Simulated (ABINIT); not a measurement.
# Zr (P6_3/mmc) in ABINIT: a series of runs

One crystal, Zr, is run at these levels: LDA, rPW86PBE; tasks: equation of state, band structure.

All numbers are computed with ABINIT 10.8.3 (patched build); they aren't measurements. Logs are shortened: lines on timing, memory, paths and dates and some standing lists are left out, and cuts for length are marked. The log counts tension as positive stress, the text compression.

### Step 1. Starting point

The structure is hexagonal, space group P6_3/mmc (No. 194). The conventional cell has a = 3.232 Å, b = 3.232 Å, c = 5.147 Å, α = 90.00°, β = 90.00°, γ = 120.00°. Zr (site symmetry -6m2) is surrounded by 12 Zr at 3.18 to 3.23 Å.

### Step 2. Equation of state, LDA

Contents of run.abi:

```
ndtset 7
getwfk -1
scalecart1 3*0.9795861087
scalecart2 3*0.9864848297
scalecart3 3*0.9932883884
scalecart4 3*1.0000000000
scalecart5 3*1.0066227096
scalecart6 3*1.0131594038
scalecart7 3*1.0196128224

pp_dirpath "./"
pseudos "Zr.LDA_PW-JTH.xml"

acell 6.1075948348 6.1075948347 9.7264203634
rprim
     1.0000000000     0.0000000000     0.0000000000
    -0.5000000000     0.8660254038     0.0000000000
     0.0000000000     0.0000000000     1.0000000000
ntypat 1
znucl 40
natom 2
typat 1 1
xred
     0.6666666667     0.3333333333     0.7500000000
     0.3333333333     0.6666666667     0.2500000000

ecut 12.0
pawecutdg 24.0

kptopt 1
ngkpt 9 9 5
nshiftk 1
shiftk 0.0 0.0 0.0

ixc 7

nband 16
occopt 3
tsmear 0.05 eV

nstep 100
tolvrs 1.0e-9

iomode 3
prtwf 1
prtden 0
prteig 0
prtebands 0
```

Potentials or basis: JTH PAW LDA v2.0.

Run with:

```console
$ abinit run.abi > log 2>&1
```

run.abo:

```text
.Version 10.8.3 of ABINIT
 DATASET    1 : space group P6_3/m m c (#194); Bravais hP (primitive hexag.)
================================================================================
 Values of the parameters that define the memory need for DATASET  1.
     intxc =       0    ionmov =       0      iscf =      17    lmnmax =      18
     lnmax =       6     mgfft =      30  mpssoang =       3    mqgrid =    3001
     natom =       2  nloc_mem =       2    nspden =       1   nspinor =       1
    nsppol =       1      nsym =      24    n1xccc =       1    ntypat =       1
    occopt =       3   xclevel =       1
       mpw =         597          nfft =       12000          nkpt =          36
 PAW method is used; the additional fine FFT grid is defined by:
   mgfftf=        45    nfftf =     40500
================================================================================
================================================================================
[... 71 lines left out ...]
 DATASET    7 : space group P6_3/m m c (#194); Bravais hP (primitive hexag.)
================================================================================
 Values of the parameters that define the memory need for DATASET  7.
     intxc =       0    ionmov =       0      iscf =      17    lmnmax =      18
     lnmax =       6     mgfft =      32  mpssoang =       3    mqgrid =    3001
     natom =       2  nloc_mem =       2    nspden =       1   nspinor =       1
    nsppol =       1      nsym =      24    n1xccc =       1    ntypat =       1
    occopt =       3   xclevel =       1
       mpw =         687          nfft =       12800          nkpt =          36
 PAW method is used; the additional fine FFT grid is defined by:
   mgfftf=        45    nfftf =     40500
================================================================================
================================================================================

--------------------------------------------------------------------------------
------------- Echo of variables that govern the present computation ------------
--------------------------------------------------------------------------------
 -outvars: echo values of preprocessed input variables --------
            acell      6.1075948348E+00  6.1075948347E+00  9.7264203634E+00 Bohr
              amu      9.12240000E+01
             ecut      1.20000000E+01 Hartree
           getwfk          -1
              ixc           7
           jdtset        1    2    3    4    5    6    7
         kptrlatt        9    0    0      0    9    0      0    0    5
          kptrlen1     4.76393314E+01
          kptrlen2     4.79748307E+01
          kptrlen3     4.83057020E+01
          kptrlen4     4.86321018E+01
          kptrlen5     4.89541781E+01
          kptrlen6     4.92720713E+01
[... 71 lines left out ...]
            xcart6     3.0939835708E+00  1.7863122474E+00  7.3908106924E+00
                       3.3771886847E-11  3.5726244949E+00  2.4636035641E+00
            xcart7     3.1136910038E+00  1.7976903392E+00  7.4378871889E+00
                       3.3986968949E-11  3.5953806784E+00  2.4792957296E+00
             xred      6.6666666667E-01  3.3333333333E-01  7.5000000000E-01
                       3.3333333333E-01  6.6666666667E-01  2.5000000000E-01
            znucl       40.00000

================================================================================

 chkinp: Checking input parameters for consistency, jdtset=   1.

 chkinp: Checking input parameters for consistency, jdtset=   2.
[... 40 lines left out ...]
 getcut: wavevector=  0.0000  0.0000  0.0000  ngfft=  30  30  45
         ecut(hartree)=     24.000   => boxcut(ratio)=   2.09405

--- Pseudopotential description ------------------------------------------------
- pspini: atom type   1  psp file is ./Zr.LDA_PW-JTH.xml
 Pseudopotential format is: paw10
 basis_size (lnmax)=  6 (lmn_size= 18), orbitals=   0   0   1   1   2   2
 Spheres core radius: rc_sph= 2.22030268
 Shapefunction is BESSEL type: shapef(r,l)=aa(1,l)*jl(q(1,l)*r)+aa(2,l)*jl(q(2,l)*r)
 Radius for shape functions =  2.22030268
 Compensation charge density is not taken into account in XC energy/potential

   7.41879912E+02                                ecore*ucvol(ha*bohr**3)
--------------------------------------------------------------------------------

[... 1234 lines left out ...]
-Cartesian components of stress tensor (GPa)         [Pressure= -1.3082E+01 GPa]
- sigma(1 1)=  1.32145302E+01  sigma(3 2)=  0.00000000E+00
- sigma(2 2)=  1.32145302E+01  sigma(3 1)=  0.00000000E+00
- sigma(3 3)=  1.28174512E+01  sigma(2 1)= -1.98482751E-09

== END DATASET(S) ==============================================================
================================================================================

 -outvars: echo values of variables after computation  --------
            acell      6.1075948348E+00  6.1075948347E+00  9.7264203634E+00 Bohr
           etotal1    -9.5355187566E+01
           etotal2    -9.5354924783E+01
           etotal3    -9.5354194429E+01
           etotal4    -9.5353068885E+01
           etotal5    -9.5351569537E+01
           etotal6    -9.5349709855E+01
           etotal7    -9.5347586098E+01
            fcart1     0.0000000000E+00  5.1967959746E-29 -7.4083826219E-24
                       0.0000000000E+00 -5.1967959746E-29  7.4083826219E-24
            fcart2     4.4690838738E-29  1.2901133887E-29 -0.0000000000E+00
                      -4.4690838738E-29 -1.2901133887E-29 -0.0000000000E+00
            fcart3     4.4384727493E-29  5.1251068732E-29 -0.0000000000E+00
                      -4.4384727493E-29 -5.1251068732E-29 -0.0000000000E+00
            fcart4    -1.6532562915E-29  3.1816932167E-30  4.5357179402E-25
                       1.6532562915E-29 -3.1816932167E-30 -4.5357179402E-25
            fcart5    -2.7372988174E-29 -1.1694813547E-28 -0.0000000000E+00
                       2.7372988174E-29  1.1694813547E-28 -0.0000000000E+00
[... 38 lines left out ...]
                       0.0000000000E+00  0.0000000000E+00 -6.7462915948E-14
           xangst1     1.5830111506E+00  9.1395191392E-01  3.7814472735E+00
                       1.7279239671E-11  1.8279038278E+00  1.2604824245E+00
           xangst2     1.5941594837E+00  9.2038840706E-01  3.8080780612E+00
                       1.7400928595E-11  1.8407768141E+00  1.2693593537E+00
           xangst3     1.6051540346E+00  9.2673611395E-01  3.8343414987E+00
                       1.7520855044E-11  1.8534722279E+00  1.2781138329E+00
           xangst4     1.6159999989E+00  9.3299803438E-01  3.8602499974E+00
                       1.7639293187E-11  1.8659960688E+00  1.2867499991E+00
           xangst5     1.6267022976E+00  9.3917700942E-01  3.8858153121E+00
                       1.7756164687E-11  1.8783540188E+00  1.2952717707E+00
           xangst6     1.6372655954E+00  9.4527573226E-01  3.9110485858E+00
                       1.7871312876E-11  1.8905514645E+00  1.3036828619E+00
           xangst7     1.6476943199E+00  9.5129675913E-01  3.9359603950E+00
                       1.7985129423E-11  1.9025935183E+00  1.3119867983E+00
             xred      6.6666666667E-01  3.3333333333E-01  7.5000000000E-01
                       3.3333333333E-01  6.6666666667E-01  2.5000000000E-01
 Calculation completed.
```

Run time: 43 s. Hardware: 1 thread of Arm Neoverse V2, shared host; peak memory 0.11 GiB.

What came out:

```
Equilibrium volume                        : 21.87 Å³/atom (rough: see the caveat)
Bulk modulus at fixed shape and positions : 112 GPa (rough)
```

Energy against volume, from the lowest point:
| volume (Å³/atom) | energy (meV/atom) |
| --- | --- |
| 21.884 | 0.00 |
| 22.350 | 3.58 |
| 22.815 | 13.51 |
| 23.281 | 28.83 |
| 23.746 | 49.23 |
| 24.212 | 74.53 |
| 24.678 | 103.42 |

Caveat: the cutoff is too short for stress, so the log's stress isn't used; pressures at fixed basis lie under the slope of the energies; the minimum lies near or beyond the end of the volumes run; the cell was scaled at fixed shape and fractional positions, which overstates the stiffness of a crystal with free parameters, most of all of layers and chains.

### Step 3. Band structure, rPW86PBE

Contents of run.abi:

```
# Datasets: ground state, then fixed potential
ndtset 2

# Pseudopotentials
pp_dirpath "./"
pseudos "Zr.GGA_PBE-JTH.xml"

# Structure
acell 6.1075948348 6.1075948347 9.7264203634
rprim
     1.0000000000     0.0000000000     0.0000000000
    -0.5000000000     0.8660254038     0.0000000000
     0.0000000000     0.0000000000     1.0000000000
ntypat 1
znucl 40
natom 2
typat 1 1
xred
     0.6666666667     0.3333333333     0.7500000000
     0.3333333333     0.6666666667     0.2500000000

# Plane-wave basis
ecut 462.593566 eV
pawecutdg 34.0

# Exchange and correlation
ixc -144130

# Bands and occupations
occopt 3
tsmear 0.05 eV

# SCF cycle
nstep 100

# Output
iomode 3
prtwf 0
prteig 0
prtebands 0
prtden1 1

# Dataset 1
kptopt1 1
ngkpt1 9 9 5
nshiftk1 1
shiftk1 0.0 0.0 0.0
nband1 16
tolvrs1 1.0e-9

# Dataset 2: bands along G-M-K-G-A-L-H-A
iscf2 -2
getden2 1
nband2 20
nbdbuf2 2
tolwfr2 1.0e-12
kptopt2 -7
ndivsm2 8
prteig2 1
prtvol2 -3
kptbounds2
     0.0000000000     0.0000000000     0.0000000000
     0.5000000000     0.0000000000     0.0000000000
     0.3333333333     0.3333333333     0.0000000000
     0.0000000000     0.0000000000     0.0000000000
     0.0000000000     0.0000000000     0.5000000000
     0.5000000000     0.0000000000     0.5000000000
     0.3333333333     0.3333333333     0.5000000000
     0.0000000000     0.0000000000     0.5000000000
```

Potentials or basis: JTH PAW PBE v2.0.

Run with:

```console
$ abinit run.abi > log 2>&1
```

run.abo:

```text
.Version 10.8.3 of ABINIT
 DATASET    1 : space group P6_3/m m c (#194); Bravais hP (primitive hexag.)
================================================================================
 Values of the parameters that define the memory need for DATASET  1.
     intxc =       0    ionmov =       0      iscf =      17    lmnmax =      18
     lnmax =       6     mgfft =      40  mpssoang =       3    mqgrid =    3001
     natom =       2  nloc_mem =       2    nspden =       1   nspinor =       1
    nsppol =       1      nsym =      24    n1xccc =       1    ntypat =       1
    occopt =       3   xclevel =       2
       mpw =        1062          nfft =       23040          nkpt =          36
 PAW method is used; the additional fine FFT grid is defined by:
   mgfftf=        54    nfftf =     69984
================================================================================
================================================================================

 DATASET    2 : space group P6_3/m m c (#194); Bravais hP (primitive hexag.)
================================================================================
 Values of the parameters that define the memory need for DATASET  2.
     intxc =       0    ionmov =       0      iscf =      -2    lmnmax =      18
     lnmax =       6     mgfft =      40  mpssoang =       3    mqgrid =    3001
     natom =       2  nloc_mem =       2    nspden =       1   nspinor =       1
[... 1065 lines left out ...]
  -1.38395   -1.37856   -0.59163   -0.56337   -0.56174   -0.55829   -0.55643   -0.55609
   0.21712    0.31264    0.42560    0.43774    0.45565    0.46205    0.46853    0.48060
   0.48341    0.48451    0.58331    0.60683
 kpt#   5, nband= 20, wtk=  1.00000, kpt=  0.1333  0.0000  0.0000 (reduced coord)
[... 325 lines left out ...]
   0.27882    0.27882    0.40653    0.40653    0.44028    0.44028    0.45044    0.45044
   0.55698    0.55698    0.56167    0.56167
 kpt#  87, nband= 20, wtk=  1.00000, kpt=  0.0392  0.0392  0.5000 (reduced coord)
  -1.38143   -1.38143   -0.57515   -0.57515   -0.55916   -0.55916   -0.55863   -0.55863
   0.27386    0.27386    0.41142    0.41142    0.44192    0.44192    0.44619    0.44619
   0.55830    0.55830    0.56025    0.56025
 kpt#  88, nband= 20, wtk=  1.00000, kpt=  0.0196  0.0196  0.5000 (reduced coord)
  -1.38153   -1.38153   -0.57502   -0.57502   -0.55857   -0.55857   -0.55843   -0.55843
   0.27075    0.27075    0.41494    0.41494    0.44259    0.44259    0.44360    0.44360
   0.55912    0.55912    0.55958    0.55958
 kpt#  89, nband= 20, wtk=  1.00000, kpt=  0.0000  0.0000  0.5000 (reduced coord)
  -1.38157   -1.38157   -0.57498   -0.57498   -0.55837   -0.55837   -0.55837   -0.55837
   0.26969    0.26969    0.41624    0.41624    0.44273    0.44273    0.44273    0.44273
   0.55939    0.55939    0.55939    0.55939

== END DATASET(S) ==============================================================
================================================================================

 -outvars: echo values of variables after computation  --------
            acell      6.1075948348E+00  6.1075948347E+00  9.7264203634E+00 Bohr
           etotal1    -9.5150509877E+01
            fcart1    -3.8575980136E-29 -4.1362011815E-29 -0.0000000000E+00
                       3.8575980136E-29  4.1362011815E-29 -0.0000000000E+00
            rprim      1.0000000000E+00  0.0000000000E+00  0.0000000000E+00
                      -5.0000000000E-01  8.6602540380E-01  0.0000000000E+00
                       0.0000000000E+00  0.0000000000E+00  1.0000000000E+00
           strten1    -1.1135845921E-04 -1.1135845924E-04 -1.4583675818E-04
                       0.0000000000E+00  0.0000000000E+00 -7.0638489624E-14
           xangst      1.6159999989E+00  9.3299803438E-01  3.8602499974E+00
                       1.7639293187E-11  1.8659960688E+00  1.2867499991E+00
             xred      6.6666666667E-01  3.3333333333E-01  7.5000000000E-01
                       3.3333333333E-01  6.6666666667E-01  2.5000000000E-01
 Calculation completed.
```

It took 39 s on 1 thread of Arm Neoverse V2, shared host; peak memory 0.12 GiB.

Results:

| Item | Value |
| --- | --- |
| Free energy | -2589.1773 eV |
| Pressure | 3.6 GPa |
| Band gap on the k mesh | none (metal or under the smearing width) |
| Valence electrons inside the program's atomic spheres | Zr 9.02 (radii [1.1749] Å) |

Stress tensor (GPa, compression positive):
```
3.28 0.00 0.00
0.00 3.28 0.00
0.00 0.00 4.29
```

Levels at the corners of the path, in eV from the Fermi level:
```
point  band 10  band 11  band 12  band 13  band 14  band 15
    Γ    -3.04     0.84     0.84     1.00     1.16     1.54
    M    -2.51    -2.16    -0.23     0.52     0.77     1.45
    K    -1.37    -1.37    -1.16     0.26     0.26     1.79
    Γ    -3.04     0.84     0.84     1.00     1.16     1.54
    A    -3.96     0.03     0.03     0.75     0.75     0.75
    L    -2.88    -1.06    -1.06     1.62     1.62     2.19
    H    -1.45    -1.30    -1.30    -0.04    -0.04     2.02
    A    -3.96     0.03     0.03     0.75     0.75     0.75
```

Caveat: the PAW data sets were made with another functional, which shifts forces and pressure a little.

### Step 4. The reference run

An earlier run on the cell as given: functional PBE; potentials or basis JTH PAW PBE v2.0; cutoff 463 eV; k mesh 9 × 9 × 5; occupations fermi-dirac, width 0.05 eV; no spin polarisation.

* Pressure: 0.4 GPa
* Band gap on the k mesh: none (metal or under the smearing width)
* Valence electrons inside the program's atomic spheres: Zr 9.01 (radii [1.1749] Å)

### Step 5. Overview

| task | level | potentials or basis | cutoff (eV) | fine-grid cutoff | gap on the mesh (eV) | pressure (GPa) |
| --- | --- | --- | --- | --- | --- | --- |
| equation of state | LDA | JTH PAW LDA v2.0 | 327 | 653.073 eV | - | - |
| band structure | rPW86PBE | JTH PAW PBE v2.0 | 463 | 925.187 eV | none | 3.6 |
| single point | PBE | JTH PAW PBE v2.0 | 463 | 925.187 eV | none | 0.4 |

Alike in all rows: no spin polarisation; cell as given; k mesh 9 × 9 × 5; smearing fermi-dirac 0.05 eV.

Caveats: pressures at fixed basis lie under the slope of the energies (some runs); the minimum lies near or beyond the end of the volumes run (some runs); the cell was scaled at fixed shape and fractional positions, which overstates the stiffness of a crystal with free parameters, most of all of layers and chains (some runs); the PAW data sets were made with another functional, which shifts forces and pressure a little (some runs).

Absolute energies hang on the potentials; compare differences alone.
